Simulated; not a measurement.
Sr₂HfO₄ (I4/mmm) at 2 levels of theory

One geometry, relaxed with PBE; plane waves with PAW potentials, scalar-relativistic. No spin polarisation. Gaps are the least over mesh and band path; pressure is positive in compression.

```yaml
crystal:
  lattice:
    - [-2.06328, 2.06328, 6.40394]
    - [2.06328, -2.06328, 6.40394]
    - [2.06328, 2.06328, -6.40394]
  atoms:
    - { symbol: Sr, position: [0.64773, 0.64773, 0.00000] }
    - { symbol: Sr, position: [0.35227, 0.35227, 0.00000] }
    - { symbol: Hf, position: [0.00000, 0.00000, 0.00000] }
    - { symbol: O, position: [0.50000, 0.00000, 0.50000] }
    - { symbol: O, position: [0.00000, 0.50000, 0.50000] }
    - { symbol: O, position: [0.83529, 0.83529, 0.00000] }
    - { symbol: O, position: [0.16471, 0.16471, 0.00000] }
```

| level | cutoff (eV) | k mesh | gap (eV) | pressure (GPa) |
| --- | --- | --- | --- | --- |
| PBE | 420 | 8×8×8 | 3.69 | 0.0 |

Question: What comes out on the same cell with r2SCAN?

Answer:
```json
{"level": "r2SCAN", "cutoff (eV)": "500", "k mesh": "8×8×8", "gap (eV)": "4.22", "pressure (GPa)": "-3.1"}
```

Spin-orbit coupling matters for the bands of heavy elements and is left out.

It was relaxed from a Materials Project cell.

Wall time of the runs with 7 atoms in the input, where recorded: PBE cell relaxation, 95 s; PBE single point, 2.6 min; r2SCAN single point, 3.5 min. They ran on one thread of Arm Neoverse V1. The times give a sense of scale, and aren't a controlled comparison. The hosts were shared, and the program was a development build.
